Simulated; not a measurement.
**Relaxation of ZrH₂**

Theory: DFT PBE, scalar-relativistic, plane waves, PAW. Settings: 420 eV cutoff, 18×18×18 k-mesh, Gaussian smearing of 0.10 eV, no spin polarisation.

What was changed: relaxed at 90 GPa.

Other phases may be more stable at this pressure.

Input:

```yaml
crystal:
  lattice:
    - [-1.6412965129, 1.6412965129, 1.846172639]
    - [1.6412965129, -1.6412965129, 1.846172639]
    - [1.6412965129, 1.6412965129, -1.846172639]
  atoms:
    - { symbol: Zr, position: [0.0, 0.0, 0.0] }
    - { symbol: H, position: [0.75, 0.25, 0.5] }
    - { symbol: H, position: [0.25, 0.75, 0.5] }
basis:
  ecutwfc: 420
kpoints:
  mp_grid: { grid: [18, 18, 18] }
hamiltonian:
  xc: pbe
scf:
  occupations: { method: gaussian, width: 0.1 }
output:
  forces: true
  stress: true
  eigenvalues: true
relax:
  adjacent_minimum: "off"
  f_tol: 0.008
  max_steps: 50
  cell: { stress_tol: 0.08, p_target: 90.0 }
```

F is the free energy. Steps run on the plane waves of an earlier cell, but the last one, and at times one on the way, on a freshly chosen basis, so a repeated geometry can differ a little in energy. The relaxation lowers the enthalpy F + PV at the target pressure, so F itself can rise.

Steps:

```
step F − F(1) (eV) largest force component (eV/Å) V (Å³/atom) P (GPa)
   1         0.0000                           0.000        6.631    78.18
   2         0.7974                           0.000        6.157   108.62
   3         0.2572                           0.000        6.458    87.81
   4         0.3743                           0.000        6.381    90.89
   5         0.3805                           0.000        6.377    90.39
   6         0.3697                           0.000        6.383    90.00
   7         0.3707                           0.000        6.383    89.97
   8         0.3726                           0.000        6.382    90.00
   9         0.3726                           0.000        6.382    90.00
```

Relaxed structure:

```yaml
crystal:
  lattice:
    - [-1.65705, 1.65705, 1.74326]
    - [1.65705, -1.65705, 1.74326]
    - [1.65705, 1.65705, -1.74326]
  atoms:
    - { symbol: Zr, position: [0.00000, 0.00000, 0.00000] }
    - { symbol: H, position: [0.75000, 0.25000, 0.50000] }
    - { symbol: H, position: [0.25000, 0.75000, 0.50000] }
```

Symmetry: I4/mmm, No. 139, tetragonal system. Conventional cell: a = 3.314 Å, b = 3.314 Å, c = 3.487 Å, α = 90.00°, β = 90.00°, γ = 90.00°. Zr (site symmetry 4/mmm) is surrounded by 8 H at 1.87 Å. H (site symmetry -4m2) has 2 H at 1.74 Å and 4 Zr at 1.87 Å as nearest neighbours.

The run converged. The run took of the order of 70 core-seconds.